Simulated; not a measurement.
TePt: the effect of functional

The system is TePt.

```
Pt Te
1.0
     1.98157    1.14406    6.66103
    -1.98157    1.14406    6.66103
     0.00000   -2.28812    6.66103
Pt Te
2 2
Direct
  0.12967 0.12967 0.12967
  0.87033 0.87033 0.87033
  0.40200 0.40200 0.40200
  0.59800 0.59800 0.59800
```

Alike in all runs:

```yaml
Program: an electronic-structure code
Task: band structure
Potentials_or_basis: all-electron LAPW, scalar-relativistic
Cutoff: 288 eV (chosen from the basis error)
Basis_error_allowed: 0.002 eV/atom
k_mesh: 8 × 8 × 8
Occupations: fermi-dirac, width 0.05 eV
Spin: no spin polarisation
```

| functional | pressure (GPa) | largest force (eV/Å) |
| --- | --- | --- |
| PBEsol | ? | ? |
| LDA | -2.8 | 0.21 |
| r2SCAN | 2.6 | 0.12 |

**Question.** What does the run with functional PBEsol give?

**Answer.** Pressure -0.3 GPa; largest force 0.19 eV/Å.

Wall times with 4 atoms in the input: PBEsol band structure, 48 s; r2SCAN band structure, 58 s; LDA band structure, 61 s. They ran on 2 threads of AMD EPYC 7R13 (Zen 3). This isn't a like-for-like benchmark. The hosts were shared, so the times are rough. The program was a development build.
